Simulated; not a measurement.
## LaIrGe3

Computed with an electronic-structure code (plane waves, PAW, 420 eV cutoff): PBE, scalar-relativistic, no spin polarisation, 10×10×10 k-mesh, Gaussian smearing of 0.05 eV; PAW files: the program's generated set soft_2.

```cif
data_structure
_symmetry_space_group_name_H-M 'P 1'
_symmetry_Int_Tables_number 1
_cell_length_a 5.9889
_cell_length_b 5.9889
_cell_length_c 5.9889
_cell_angle_alpha 136.120
_cell_angle_beta 136.120
_cell_angle_gamma 63.796
_cell_volume 101.84
loop_
_atom_site_label
_atom_site_type_symbol
_atom_site_fract_x
_atom_site_fract_y
_atom_site_fract_z
_atom_site_occupancy
Ge1 Ge 0.34252 0.84252 0.50000 1
Ge2 Ge 0.84252 0.34252 0.50000 1
Ge3 Ge 0.00050 0.00050 0.00000 1
Ir1 Ir 0.23856 0.23856 0.00000 1
La1 La 0.57894 0.57894 0.00000 1
```

The chain of runs began from a structure of the Materials Project database, expanded in volume; all values here are this work's own. Such entries can be computed or ordered models and not known phases.

The cell above was scaled in volume, and shape and atoms were relaxed at each volume within its symmetry. Energies are counted from the cell above.

```json
{"V (Å³/atom)": "19.25", "ΔE (meV/atom)": "21.9", "P (GPa)": "6.6"}
{"V (Å³/atom)": "19.55", "ΔE (meV/atom)": "11.2", "P (GPa)": "4.6"}
{"V (Å³/atom)": "19.96", "ΔE (meV/atom)": "2.7", "P (GPa)": "2.2"}
{"V (Å³/atom)": "20.37", "ΔE (meV/atom)": "0.0", "P (GPa)": "0.0"}
{"V (Å³/atom)": "20.77", "ΔE (meV/atom)": "2.5", "P (GPa)": "-1.9"}
{"V (Å³/atom)": "21.18", "ΔE (meV/atom)": "9.7", "P (GPa)": "-3.6"}
{"V (Å³/atom)": "21.79", "ΔE (meV/atom)": "27.9", "P (GPa)": "-5.9"}
{"V (Å³/atom)": "22.40", "ΔE (meV/atom)": "53.9", "P (GPa)": "-7.7"}
```

Problem. What do the points give for the equilibrium volume, the bulk modulus and its pressure derivative (third-order Birch–Murnaghan)?

Solution. V0 = 20.37 Å³/atom, B0 = 102 GPa, B0′ = 5.0.

B0·V0 = 102.2 GPa × 20.37 Å³ = 12.99 eV/atom sets the scale: near the minimum ΔE ≈ ½ B0 V0 x², with x = V/V0 − 1, and a pressure of 1.0 GPa squeezes the volume by about 1 %. At the ends of the curve: x = −5.5 % predicts 19.6 meV/atom and the run gives 21.9; x = +10.0 % predicts 65.1 meV/atom and the run gives 53.9. The lopsidedness is anharmonic: atoms resist being pushed together more than being pulled apart.

Spin–orbit coupling, which matters for such heavy elements, is left out. The run is a metal.

Wall time of the runs with 5 atoms in the input, where recorded: PBE fixed-volume relaxation (7 runs), 42 to 67 s each; PBE single point, 90 s. They ran on 4 threads of Arm Neoverse V1. Launch command: `dft run input.yaml --threads 4 --pin off --max-ram 7168MiB --backend cpu --events-out ev --progress --plain --runs-dir out`. This isn't a like-for-like benchmark. The hosts were shared, and the program was a development build.
